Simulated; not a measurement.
# PbS (Cmcm): further runs

Runs on PbS. Level: LDA. Tasks: single point, equation of state.

Program: an electronic-structure code. These are calculated values, not measurements. Logs are shortened: lines on timing, memory, paths and dates and some standing lists are left out, and cuts for length are marked.

## 1. Starting point

It takes space group Cmcm (No. 63, orthorhombic). Conventional cell: a = 4.160 Å, b = 11.983 Å, c = 4.279 Å, α = 90.00°, β = 90.00°, γ = 90.00°. Pb (site symmetry m2m) is surrounded by 5 S at 2.69 to 2.99 Å. S (site symmetry m2m) has 5 Pb at 2.69 to 2.99 Å as nearest neighbours.

Measurements of this composition are mostly on another form, of space group No. 225.

## 2. Single point, LDA, 25.06 Å³/atom (volume scaled by 0.94)

Contents of input.yaml:

```yaml
crystal:
  lattice:
    - [2.0374927668, -5.8689911821, 0.0]
    - [2.0374927668, 5.8689911821, 0.0]
    - [0.0, 0.0, 4.1919633476]
  atoms:
    - { symbol: Pb, position: [0.13056335, 0.86943665, 0.25] }
    - { symbol: Pb, position: [0.86943665, 0.13056335, 0.75] }
    - { symbol: S, position: [0.35479709, 0.64520291, 0.25] }
    - { symbol: S, position: [0.64520291, 0.35479709, 0.75] }
hamiltonian:
  xc: lda
  pseudopotentials: { kind: paw }
kpoints:
  mp_grid: { grid: [7, 7, 6] }
scf:
  occupations: { method: fermi_dirac, width: 0.05 }
output:
  forces: true
  stress: true
  eigenvalues: true
```

Potentials or basis: built-in PAW.

Command:

```bash
> dft run input.yaml --threads 2 --pin off --max-ram 5632MiB --backend cpu --events-out ev --progress --plain --runs-dir out
```

What it wrote:

```text
Warning: RAYON_NUM_THREADS=2 ignored (pool sized by the plan → 2); use --threads N
Engine: dft, aarch64-unknown-linux-gnu
Pseudopotentials: kind: paw
Pseudopotential: Pb, paw, valence charge 14, recommended cutoff 420 eV (normal), Pb.paw
Pseudopotential: S, paw, valence charge 6, recommended cutoff 420 eV (normal), S.paw
Functional definition: SPW92
  exchange = slater_x
  correlation = pw_c
Crystal: 4 atoms, lattice volume = 100.255 Å³
Basis set: ecut = 420 eV, 1963 PW (Γ)
Bands: 24, of which v1, the nominal top of the filled ones, is band 20 counted from 1 (19 counted from 0)
Symmetry: 8 space group operations
Space group: Cmcm (ITA 63), of the structure as read, at distance tolerance 4.6e-5 Å
k-points: 64 of 294
Non-local potential: Pb, projectors of the file, l = 0: 2, l = 1: 2, l = 2: 2, l = 3: 2
Non-local potential: S, projectors of the file, l = 0: 2, l = 1: 2, l = 2: 2
PAW form: soft (Blöchl's): semilocal exchange-correlation on the pseudo side does not see the compensation charge
PAW frozen core: Pb, regenerated for the run's functional, and the local potential with it (the file was generated under x = pbe(κ = 0.804, μ = 0.2195149727645171), c = pbe(β = 0.06672455060314922))
PAW frozen core: S, regenerated for the run's functional, and the local potential with it (the file was generated under x = pbe(κ = 0.804, μ = 0.2195149727645171), c = pbe(β = 0.06672455060314922))
PAW one-centre angular grid: Pb, 590 points (default); XC on 64 Gauss nodes
PAW one-centre angular grid: S, 110 points (default); XC on 64 Gauss nodes
Initial density: superposition of atomic densities (neutral atoms: chi_scale 0, normalization atom), corrected by the library's trained network
Initial wavefunctions: pseudopotential atomic-orbital guess
Functional: x = slater, c = lda
SCF iter   1: F=—  HF=-24945.774248 eV  |F-HF|=—  |Δ(HF+E_count)|=         —  Δρ=6.17e-3  dr2=5.11e-2  ethr=1.77e-3  ⟨swp⟩=7.0  Hψ=7761  notcnv=0
preconditioner: auto → Resta (q_TF=auto, 2.341 Å⁻¹)  ε∞=3.8  [insulator: Δε(μ)=0.891 eV  Ē_g=13.989 eV  σ=0.050 eV  W_gap=1.00  n_scr=26 (ndim 8)  ℏωp=23.5 eV  f_vac=0.000  D(μ)=0.00/eV (n_scr^D=0)  ε∞_Penn≈3.8]
SCF iter   2: F=—  HF=-24945.757996 eV  |F-HF|=—  |Δ(HF+E_count)|=   1.63e-2  Δρ=2.82e-3  dr2=6.55e-3  ethr=1.28e-4  ⟨swp⟩=1.6  Hψ=2165  notcnv=0
SCF iter   3: F=—  HF=-24945.755778 eV  |F-HF|=—  |Δ(HF+E_count)|=   2.22e-3  Δρ=6.69e-4  dr2=4.66e-4  ethr=1.64e-5  ⟨swp⟩=2.1  Hψ=2826  notcnv=0
SCF iter   4: F=—  HF=-24945.755665 eV  |F-HF|=—  |Δ(HF+E_count)|=   1.13e-4  Δρ=1.92e-4  dr2=3.07e-5  ethr=1.16e-6  ⟨swp⟩=2.0  Hψ=1833  notcnv=0
SCF iter   5: F=—  HF=-24945.755666 eV  |F-HF|=—  |Δ(HF+E_count)|=   1.27e-6  Δρ=2.45e-5  dr2=5.66e-7  ethr=7.68e-8  ⟨swp⟩=2.2  Hψ=2036  notcnv=0
SCF iter   6: F=-24945.755667 eV  HF=-24945.755667 eV  |F-HF|=3.34e-8  |Δ(HF+E_count)|=   1.48e-7  Δρ=5.85e-6  dr2=6.02e-8  ethr=2.50e-10  ⟨swp⟩=7.1  Hψ=7852  notcnv=0
SCF 1 converged in 6 iterations: F = -24945.755667 eV  dr2 = 6.02e-8
SCF converged after 6 iterations
Free energy (F): -24945.755667 eV
Harris-Foulkes:  -24945.755667 eV  (|F-HF|=3.34e-8)
Internal energy: -24945.755665 eV  (E = F + TS)
E sigma→0 (E₀):  -24945.755666 eV
Entropy (-TS):   -0.000002 eV (-0.000 meV/atom)
Fermi energy:    8.574551 eV
--- Per-component energies (eV) ---
  E_band       = -104.607425
  E_kinetic    = 791.828066
  E_local      = -2443.177317  (includes V_loc(G=0)·N_el)
  E_nonlocal   = 767.684528
  E_hartree    = 951.345077
  E_xc         = -632.095788
  E_vxc        = -443.998595  (∫ρ·V_xc dr)
  E_paw        = -21340.160270  (= ΣΔE_a)
  E_vpaw       = -679.635845  (= ΣTr[D̂ρ^β])
  E_aug_tail   = 0.000091  (compensation charges beyond the density's cutoff)
  E_ewald      = -3041.331021
  E_core_change = 0.150968  (= ΣΔE_core)
  E_smearing   = -0.000002  (= −TS)
  E_closure    = -0.000000  (closes the sum)
  Σ components = -24945.755667   (vs F -24945.755667, Δ=0.00e0)
--- Forces (eV/Å), atoms counted from 1 ---
  atom   1  Pb     0.00000000     0.28243364     0.00000000
  atom   2  Pb     0.00000000    -0.28243364     0.00000000
  atom   3  S      0.00000000    -0.19613150     0.00000000
  atom   4  S      0.00000000     0.19613150     0.00000000
  max |Σ_I F_I| component: 0.00e0 eV/Å
--- Stress (GPa, compression-positive) ---
       -0.184749       0.000000       0.000000
        0.000000       0.247189       0.000000
        0.000000       0.000000      -0.474807
  P = ⅓ Tr σ = -0.1375 GPa (-1.375 kbar)
--- Band table (eV; the first three rows and the last of 64) ---
  k-point 0: bands = ["-8.3397", "-8.1862", "-8.1716", "-8.1661", "-8.1295", "-8.1233", "-8.1121", "-8.1014", "-8.0806", "-8.0266", "-5.3706", "-3.2368", "1.1020", "2.2700", "3.4377", "4.8002", "5.4130", "6.2000", "6.4002", "7.5190", "12.5400", "12.8057", "12.9798", "13.7983"]
  k-point 1: bands = ["-8.3167", "-8.1885", "-8.1742", "-8.1497", "-8.1369", "-8.1330", "-8.1212", "-8.0873", "-8.0750", "-8.0406", "-5.1943", "-3.2449", "0.6122", "1.8198", "3.6008", "5.2896", "5.6357", "6.3900", "6.8260", "7.3378", "12.0725", "12.2053", "12.4132", "13.0313"]
  k-point 2: bands = ["-8.2664", "-8.1987", "-8.1613", "-8.1588", "-8.1575", "-8.1232", "-8.1112", "-8.0758", "-8.0732", "-8.0696", "-4.6936", "-3.4277", "0.0012", "0.8896", "4.1696", "5.7123", "6.2229", "6.7988", "7.2574", "7.6626", "10.5393", "10.7496", "10.9927", "11.7426"]
  k-point 63: bands = ["-8.2360", "-8.2360", "-8.1533", "-8.1533", "-8.1234", "-8.1234", "-8.0852", "-8.0852", "-8.0847", "-8.0847", "-3.9234", "-3.9234", "-0.3435", "-0.3435", "6.5852", "6.5852", "6.7107", "6.7107", "7.5587", "7.5587", "9.8546", "9.8546", "11.1583", "11.1584"]
```

Run time: 5.5 s. Hardware: 2 threads of Arm Neoverse V1, shared host; peak memory 0.42 GiB.

What came out:

```
Free energy            : -24945.7557 eV
Pressure               : -0.1 GPa
Largest force          : 0.282 eV/Å
Band gap on the k mesh : 0.98 eV, indirect (least direct gap 1.28 eV)
```

Caveat: odd divisions of the mesh miss points on the zone boundary, where band edges often lie, so the gap on the mesh can be too wide; spin-orbit coupling is left out, which as a rule narrows the gap of such compounds by several tenths of an eV; the PAW data sets come from PBE, with cores solved anew for the run's functional, which leaves a small shift of forces and pressure.

## 3. Single point, LDA, 25.60 Å³/atom (volume scaled by 0.96)

Changes to input.yaml since step 2:

```diff
@@ -2,5 +2,5 @@
   lattice:
-    - [2.0374927668, -5.8689911821, 0.0]
-    - [2.0374927668, 5.8689911821, 0.0]
-    - [0.0, 0.0, 4.1919633476]
+    - [2.0518417802, -5.9103234677, 0.0]
+    - [2.0518417802, 5.9103234677, 0.0]
+    - [0.0, 0.0, 4.2214851889]
   atoms:
```

Potentials or basis: built-in PAW.

Command:

```bash
> dft run input.yaml --threads 2 --pin off --max-ram 5632MiB --backend cpu --events-out ev --progress --plain --runs-dir out
```

Run time: 5 s. Hardware: 2 threads of Arm Neoverse V1, shared host; peak memory 0.42 GiB.

The run converged. Its results:

| Item | Value |
| --- | --- |
| Free energy | -24945.7453 eV |
| Pressure | -1.4 GPa |
| Largest force | 0.141 eV/Å |
| Band gap on the k mesh | 1.03 eV, indirect (least direct gap 1.31 eV) |

Caveat: odd divisions of the mesh miss points on the zone boundary, where band edges often lie, so the gap on the mesh can be too wide; spin-orbit coupling is left out, which as a rule narrows the gap of such compounds by several tenths of an eV; the PAW data sets come from PBE, with cores solved anew for the run's functional, which leaves a small shift of forces and pressure.

## 4. Single point, LDA, 26.13 Å³/atom (volume scaled by 0.98)

Changes to input.yaml since step 3:

```diff
@@ -2,5 +2,5 @@
   lattice:
-    - [2.0518417802, -5.9103234677, 0.0]
-    - [2.0518417802, 5.9103234677, 0.0]
-    - [0.0, 0.0, 4.2214851889]
+    - [2.0659928603, -5.9510856073, 0.0]
+    - [2.0659928603, 5.9510856073, 0.0]
+    - [0.0, 0.0, 4.2505997999]
   atoms:
```

Command:

```bash
> dft run input.yaml --threads 2 --pin off --max-ram 5632MiB --backend cpu --events-out ev --progress --plain --runs-dir out
```

It took 5.2 s on 2 threads of Arm Neoverse V1, shared host; peak memory 0.42 GiB.

Results (log left out):

```
Free energy            : -24945.7192 eV
Pressure               : -2.5 GPa
Largest force          : 0.023 eV/Å
Band gap on the k mesh : 1.07 eV, indirect (least direct gap 1.30 eV)
```

Caveat: odd divisions of the mesh miss points on the zone boundary, where band edges often lie, so the gap on the mesh can be too wide; spin-orbit coupling is left out, which as a rule narrows the gap of such compounds by several tenths of an eV; the PAW data sets come from PBE, with cores solved anew for the run's functional, which leaves a small shift of forces and pressure.

## 5. Single point, LDA, 26.66 Å³/atom

Changes to input.yaml since step 4:

```diff
@@ -2,5 +2,5 @@
   lattice:
-    - [2.0659928603, -5.9510856073, 0.0]
-    - [2.0659928603, 5.9510856073, 0.0]
-    - [0.0, 0.0, 4.2505997999]
+    - [2.079952695, -5.991296865, 0.0]
+    - [2.079952695, 5.991296865, 0.0]
+    - [0.0, 0.0, 4.27932094]
   atoms:
```

Command:

```bash
> dft run input.yaml --threads 2 --pin off --max-ram 5632MiB --backend cpu --events-out ev --progress --plain --runs-dir out
```

Run time: 5.5 s. Hardware: 2 threads of Arm Neoverse V1, shared host; peak memory 0.42 GiB.

Results (log left out):

```yaml
Free_energy: -24945.6790 eV
Pressure: -3.5 GPa
Largest_force: 0.113 eV/Å
Band_gap_on_the_k_mesh: 1.11 eV, indirect (least direct gap 1.29 eV)
```

Caveat: odd divisions of the mesh miss points on the zone boundary, where band edges often lie, so the gap on the mesh can be too wide; spin-orbit coupling is left out, which as a rule narrows the gap of such compounds by several tenths of an eV; the PAW data sets come from PBE, with cores solved anew for the run's functional, which leaves a small shift of forces and pressure.

## 6. Single point, LDA, 27.20 Å³/atom (volume scaled by 1.02)

Changes to input.yaml since step 5:

```diff
@@ -2,5 +2,5 @@
   lattice:
-    - [2.079952695, -5.991296865, 0.0]
-    - [2.079952695, 5.991296865, 0.0]
-    - [0.0, 0.0, 4.27932094]
+    - [2.0937276176, -6.030975484, 0.0]
+    - [2.0937276176, 6.030975484, 0.0]
+    - [0.0, 0.0, 4.3076616397]
   atoms:
@@ -21 +21,5 @@
   eigenvalues: true
+  write_density: true
+  write_potential: true
+  elf: true
+  volumetric_format: npy
```

Potentials or basis: built-in PAW.

Command:

```bash
> dft run input.yaml --threads 2 --pin off --max-ram 5632MiB --backend cpu --events-out ev --progress --plain --runs-dir out
```

It took 7.8 s on 2 threads of Arm Neoverse V1, shared host; peak memory 0.43 GiB.

It converged, with:

- Free energy: -24945.6263 eV
- Pressure: -4.4 GPa
- Largest force: 0.227 eV/Å
- Band gap on the k mesh: 1.15 eV, indirect (least direct gap 1.28 eV)

Caveat: odd divisions of the mesh miss points on the zone boundary, where band edges often lie, so the gap on the mesh can be too wide; spin-orbit coupling is left out, which as a rule narrows the gap of such compounds by several tenths of an eV; the PAW data sets come from PBE, with cores solved anew for the run's functional, which leaves a small shift of forces and pressure.

## 7. Single point, LDA, 27.73 Å³/atom (volume scaled by 1.04)

Changes to input.yaml since step 6:

```diff
@@ -2,5 +2,5 @@
   lattice:
-    - [2.0937276176, -6.030975484, 0.0]
-    - [2.0937276176, 6.030975484, 0.0]
-    - [0.0, 0.0, 4.3076616397]
+    - [2.1073236324, -6.0701387599, 0.0]
+    - [2.1073236324, 6.0701387599, 0.0]
+    - [0.0, 0.0, 4.3356342523]
   atoms:
@@ -21,5 +21 @@
   eigenvalues: true
-  write_density: true
-  write_potential: true
-  elf: true
-  volumetric_format: npy
```

Command:

```bash
> dft run input.yaml --threads 2 --pin off --max-ram 5632MiB --backend cpu --events-out ev --progress --plain --runs-dir out
```

It took 5.7 s on 2 threads of Arm Neoverse V1, shared host; peak memory 0.43 GiB.

It converged, with:

```yaml
Free_energy: -24945.5624 eV
Pressure: -5.2 GPa
Largest_force: 0.333 eV/Å
Band_gap_on_the_k_mesh: 1.18 eV, indirect (least direct gap 1.27 eV)
```

Caveat: odd divisions of the mesh miss points on the zone boundary, where band edges often lie, so the gap on the mesh can be too wide; spin-orbit coupling is left out, which as a rule narrows the gap of such compounds by several tenths of an eV; the PAW data sets come from PBE, with cores solved anew for the run's functional, which leaves a small shift of forces and pressure.

## 8. Single point, LDA, 28.26 Å³/atom (volume scaled by 1.06)

Changes to input.yaml since step 7:

```diff
@@ -2,5 +2,5 @@
   lattice:
-    - [2.1073236324, -6.0701387599, 0.0]
-    - [2.1073236324, 6.0701387599, 0.0]
-    - [0.0, 0.0, 4.3356342523]
+    - [2.1207464379, -6.1088031065, 0.0]
+    - [2.1207464379, 6.1088031065, 0.0]
+    - [0.0, 0.0, 4.3632505017]
   atoms:
```

Command:

```bash
> dft run input.yaml --threads 2 --pin off --max-ram 5632MiB --backend cpu --events-out ev --progress --plain --runs-dir out
```

Wall time 5.7 s (2 threads of Arm Neoverse V1, shared host); peak memory 0.43 GiB.

It converged, with:

* Free energy: -24945.4885 eV
* Pressure: -5.9 GPa
* Largest force: 0.432 eV/Å
* Band gap on the k mesh: 1.19 eV, indirect (least direct gap 1.27 eV)

Caveat: odd divisions of the mesh miss points on the zone boundary, where band edges often lie, so the gap on the mesh can be too wide; spin-orbit coupling is left out, which as a rule narrows the gap of such compounds by several tenths of an eV; the PAW data sets come from PBE, with cores solved anew for the run's functional, which leaves a small shift of forces and pressure.

## 9. Equation of state, LDA

Potentials or basis: built-in PAW.

No new run: the results of the series are fitted here.

What came out:

```yaml
Equilibrium_volume: "25.01 Å³/atom (rough: see the caveat)"
Bulk_modulus_at_fixed_shape_and_positions: 63 GPa (rough)
```

Energy against volume, from the lowest point:
```
volume (Å³/atom)  energy (meV/atom)
          25.064               0.00
          25.597               2.59
          26.130               9.12
          26.664              19.17
          27.197              32.35
          27.730              48.33
          28.263              66.79
```

Caveat: the minimum lies near or beyond the end of the volumes run; the cell was scaled at fixed shape and fractional positions, which overstates the stiffness of a crystal with free parameters, most of all of layers and chains.
